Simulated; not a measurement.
# HgS (Fm-3m): further runs, part 2 of 2

Earlier steps stand in the parts before.

### 4 Band structure, PBEsol

File input.yaml:

```yaml
crystal:
  lattice:
    - [0.0, 2.790765, 2.790765]
    - [2.790765, 0.0, 2.790765]
    - [2.790765, 2.790765, 0.0]
  atoms:
    - { symbol: Hg, position: [0.0, 0.0, 0.0] }
    - { symbol: S, position: [0.5, 0.5, 0.5] }
kpoints:
  mp_grid: { grid: [8, 8, 8] }
  band_path:
    path:
      - [0.0, 0.0, 0.0]
      - [0.5, 0.0, 0.5]
      - [0.5, 0.25, 0.75]
      - [0.375, 0.375, 0.75]
      - [0.0, 0.0, 0.0]
      - [0.5, 0.5, 0.5]
      - [0.625, 0.25, 0.625]
      - [0.5, 0.25, 0.75]
    npoints: 8
scf:
  occupations: { method: fermi_dirac, width: 0.05 }
hamiltonian:
  xc: pbesol
  pseudopotentials: { kind: all_electron, datasets: crystal }
output:
  forces: true
  stress: true
  eigenvalues: true
  elf: true
  volumetric_format: npy
```

Potentials or basis: all-electron PAW datasets made for the crystal.

Started as:

```console
$ dft run input.yaml --threads 1 --pin off --max-ram 3072MiB --backend cpu --events-out ev --progress --plain --runs-dir out
```

The program printed:

```text
Warning: RAYON_NUM_THREADS=1 ignored (pool sized by the plan → 1); use --threads N
hamiltonian.pseudopotentials.datasets: crystal makes datasets for this crystal and solves the spheres of its atoms anew in each pass: cutoff 260.0 eV, the density's 1040.0 eV; for an error of 0.50 meV an atom under PBE, 1.0 meV for the cell; an energy difference from a run of another recipe may be off by several times the error for the cell, under r2SCAN by more, where some 0.1 meV an atom stays at smaller errors; S in spheres of 1.376 Å, 6 of its electrons in bands; Hg in spheres of 1.376 Å, 12 of its electrons in bands, 8 on its site; only band paths and densities of states list, in semicore columns, the levels of the semicore shells that are solved separately: 5s of Hg, 5p of Hg
Engine: dft, aarch64-unknown-linux-gnu
Pseudopotentials: kind: all_electron
Pseudopotential: Hg, paw, valence charge 20, recommended cutoff 260 eV (normal), crystal/all_electron/pbesol/scalar/gaussian/Hg, Koelling and Harmon's equation, gaussian nucleus
Pseudopotential: S, paw, valence charge 6, recommended cutoff 260 eV (normal), crystal/all_electron/pbesol/scalar/gaussian/S, Koelling and Harmon's equation, gaussian nucleus
Functional definition: PBEsol
  exchange = pbesol_x
  correlation = pbesol_c
Crystal: 2 atoms, lattice volume = 43.471 Å³
Basis set: ecut = 260 eV, 411 PW (Γ), exchange–correlation on 48×48×48 points (8 copies of the dense FFT grid, shifted against one another)
[... 53 lines left out ...]
  The terms above E_closure are by the made datasets' own strengths, without shells solved beside the bands.
--- Forces (eV/Å), atoms counted from 1 ---
  atom   1  Hg    -0.00000000     0.00000000    -0.00000000
  atom   2  S      0.00000000    -0.00000000    -0.00000000
  max |Σ_I F_I| component: 4.77e-30 eV/Å
--- Stress (GPa, compression-positive) ---
       -4.899610       0.000000       0.000000
        0.000000      -4.899610       0.000000
        0.000000       0.000000      -4.899610
  P = ⅓ Tr σ = -4.8996 GPa (-48.996 kbar)
  It holds what live shells' own plane waves past their cutoff add
--- Band table (eV; the first three rows and the last of 29) ---
  k-point 0: bands = ["-0.9384", "6.0596", "6.0596", "6.0596", "6.0603", "6.0603", "10.9806", "10.9806", "10.9806", "11.2538", "21.6698"]
  k-point 1: bands = ["-0.8048", "5.9635", "5.9635", "6.0194", "6.1058", "6.1058", "9.4740", "11.1692", "11.1692", "12.8249", "20.0202"]
  k-point 2: bands = ["-0.4457", "5.7506", "5.7506", "5.8274", "6.2198", "6.2198", "8.1835", "11.6289", "11.6289", "14.3050", "18.1794"]
  k-point 28: bands = ["0.1510", "5.6794", "5.9916", "5.9916", "6.4961", "6.8808", "8.5884", "8.9634", "8.9634", "14.3510", "18.4219"]
```

bands.tsv:

```text
# k_distance	band_0	band_1	band_2	band_3	band_4	band_5	band_6	band_7	band_8	band_9	band_10	band_11	band_12	semicore_0	semicore_1	semicore_2	semicore_3
# fermi_ev = 12.229431
# lock_threshold_ev = 1e-6
[... 16 lines left out ...]
0.703569	-12.431802	-6.560161	-6.349188	-6.050457	-5.926491	-5.926491	-3.354896	-1.989858	-1.989858	0.609472	6.820112	6.955762	9.039357	-114.151963	-62.562130	-62.561499	-62.561499
[... 49 lines left out ...]
5.293056	-12.079638	-6.546225	-6.266074	-6.209345	-5.734954	-5.356401	-3.698710	-3.350224	-3.096037	2.077000	6.211882	7.139608	7.331546	-114.151952	-62.562213	-62.562130	-62.561718
5.342806	-12.078462	-6.550008	-6.237869	-6.237869	-5.733309	-5.348588	-3.641065	-3.266048	-3.266048	2.121544	6.192482	7.218556	7.218556	-114.151952	-62.562171	-62.562171	-62.561723
```

Wall time 9 s (1 thread of Arm Neoverse V1, shared host); peak memory 0.46 GiB.

Results:

```yaml
Free_energy: -544530.0458 eV
Pressure: -4.9 GPa
Band_gap_along_the_path: none (metal or under the smearing width)
```

Levels at the corners of the path, in eV from the Fermi level:
| point | band 7 | band 8 | band 9 | band 10 | band 11 | band 12 |
| --- | --- | --- | --- | --- | --- | --- |
| Γ | -1.25 | -1.25 | -1.25 | -0.98 | 9.44 | 9.44 |
| X | -4.39 | -2.48 | -2.48 | -1.72 | 6.54 | 8.83 |
| W | -3.64 | -3.27 | -3.27 | 2.12 | 6.19 | 7.22 |
| K | -4.08 | -3.65 | -1.50 | 0.77 | 6.25 | 7.86 |
| Γ | -1.25 | -1.25 | -1.25 | -0.98 | 9.44 | 9.44 |
| L | -4.85 | 0.11 | 0.11 | 3.01 | 4.69 | 5.49 |
| U | -4.08 | -3.65 | -1.50 | 0.77 | 6.25 | 7.86 |
| W | -3.64 | -3.27 | -3.27 | 2.12 | 6.19 | 7.22 |

Caveat: spin-orbit coupling is left out, which moves the levels of the heavy elements.

### 5 Band structure, PBEsol

input.yaml: that of step 4 with these lines changed.

```diff
@@ -25,3 +25,6 @@
   xc: pbesol
-  pseudopotentials: { kind: all_electron, datasets: crystal }
+  pseudopotentials:
+    kind: all_electron
+    lapw: { basis_error: 0.001 }
+    dirac_shells: { Hg: ["4p", "4d"], S: ["2p"] }
 output:
@@ -30,3 +33 @@
   eigenvalues: true
-  elf: true
-  volumetric_format: npy
```

Potentials or basis: all-electron LAPW, inner shells corrected to Dirac's equation.

Started as:

```console
$ dft run input.yaml --threads 1 --pin off --max-ram 3072MiB --backend cpu --events-out ev --progress --plain --runs-dir out
```

The program printed:

```text
Warning: RAYON_NUM_THREADS=1 ignored (pool sized by the plan → 1); use --threads N
LAPW: plane waves up to 7.289 Å⁻¹, error target 1.0e-3 eV per atom; small_component_spin mean_spin; S in spheres of 1.216 Å, 14 of its electrons in bands, Dirac shells [2p]; Hg in spheres of 1.575 Å, 34 of its electrons in bands, Dirac shells [2p, 3p, 4p, 3d, 4d] (how accurate: hamiltonian.pseudopotentials.lapw.basis_error, Limitations)
[... 2 set-up lines as earlier in the session ...]
Pseudopotential: Hg, LAPW, valence charge 34, lapw/all_electron/scalar/gaussian/Hg, Koelling and Harmon's equation with Dirac's for 2p 3p 4p 3d 4d, gaussian nucleus
Pseudopotential: S, LAPW, valence charge 14, lapw/all_electron/scalar/gaussian/S, Koelling and Harmon's equation with Dirac's for 2p, gaussian nucleus
[... 50 lines left out ...]
        0.000000       0.000000      -4.872872
  P = ⅓ Tr σ = -4.8729 GPa (-48.729 kbar)
--- Band table (eV; the first three rows and the last of 29) ---
  k-point 0: bands = ["-192.7493", "-137.8160", "-137.8160", "-137.8160", "-101.8713", "-79.8181", "-79.8157", "-79.8157", "-79.8157", "-79.8138", "-79.8138", "-79.8138", "-50.2866", "-50.2866", "-50.2866", "-0.9335", "6.0620", "6.0620", "6.0620", "6.0629", "6.0629", "10.9856", "10.9856", "10.9856", "11.2608", "21.6750", "21.6750", "21.6750", "22.7530"]
  k-point 1: bands = ["-192.7493", "-137.8160", "-137.8160", "-137.8160", "-101.8713", "-79.8181", "-79.8157", "-79.8157", "-79.8157", "-79.8138", "-79.8138", "-79.8138", "-50.2869", "-50.2867", "-50.2867", "-0.7999", "5.9661", "5.9661", "6.0218", "6.1082", "6.1082", "9.4797", "11.1743", "11.1743", "12.8313", "20.0260", "21.0230", "21.0230", "22.4850"]
  k-point 2: bands = ["-192.7493", "-137.8160", "-137.8160", "-137.8160", "-101.8713", "-79.8181", "-79.8157", "-79.8157", "-79.8157", "-79.8138", "-79.8138", "-79.8138", "-50.2875", "-50.2868", "-50.2868", "-0.4408", "5.7531", "5.7531", "5.8300", "6.2223", "6.2223", "8.1889", "11.6341", "11.6341", "14.3117", "18.1857", "19.4337", "19.4337", "22.5217"]
  k-point 28: bands = ["-192.7493", "-137.8160", "-137.8160", "-137.8160", "-101.8712", "-79.8181", "-79.8157", "-79.8157", "-79.8157", "-79.8138", "-79.8138", "-79.8138", "-50.2878", "-50.2878", "-50.2873", "0.1556", "5.6822", "5.9941", "5.9941", "6.4987", "6.8842", "8.5944", "8.9685", "8.9685", "14.3580", "18.4294", "19.4529", "19.4529", "24.5146"]
```

Run time: 10 s. Hardware: 1 thread of Arm Neoverse V1, shared host; peak memory 0.29 GiB.

Results:

```yaml
Free_energy: -545595.1344 eV
Pressure: -4.9 GPa
Band_gap_along_the_path: none (metal or under the smearing width)
```

Levels at the corners of the path, in eV from the Fermi level:
```
point  band 20  band 21  band 22  band 23  band 24  band 25  band 26  band 27  band 28  band 29
    Γ    -6.17    -6.17    -1.25    -1.25    -1.25    -0.97     9.44     9.44     9.44    10.52
    X    -5.74    -5.17    -4.39    -2.48    -2.48    -1.71     6.54     8.83    10.41    10.41
    W    -5.74    -5.35    -3.64    -3.27    -3.27     2.12     6.19     7.22     7.22    12.28
    K    -5.79    -5.54    -4.08    -3.65    -1.50     0.77     6.25     7.86     8.32    10.26
    Γ    -6.17    -6.17    -1.25    -1.25    -1.25    -0.97     9.44     9.44     9.44    10.52
    L    -5.84    -5.84    -4.85     0.11     0.11     3.01     4.69     5.49     5.49    11.99
    U    -5.79    -5.54    -4.08    -3.65    -1.50     0.77     6.25     7.86     8.32    10.26
    W    -5.74    -5.35    -3.64    -3.27    -3.27     2.12     6.19     7.22     7.22    12.28
```

Caveat: spin-orbit coupling is left out, which moves the levels of the heavy elements.

### 6 The runs side by side

```tsv
potentials or basis	cutoff (eV)	basis error allowed	pressure (GPa)
all-electron LAPW, scalar-relativistic	202	0.001 eV/atom	-4.9
all-electron LAPW, non-relativistic	203	0.001 eV/atom	1.0
all-electron PAW datasets made for the crystal	260	-	-4.9
all-electron LAPW, inner shells corrected to Dirac's equation	202	0.001 eV/atom	-4.9
```

Alike in all rows: task band structure; level PBEsol; no spin polarisation; cell as given; k mesh 8 × 8 × 8; smearing fermi-dirac 0.05 eV.

Caveats: spin-orbit coupling is left out, which moves the levels of the heavy elements; relativity is left out, which matters for the heavier elements (some runs).

Compare energies only between runs with the same functional and basis.
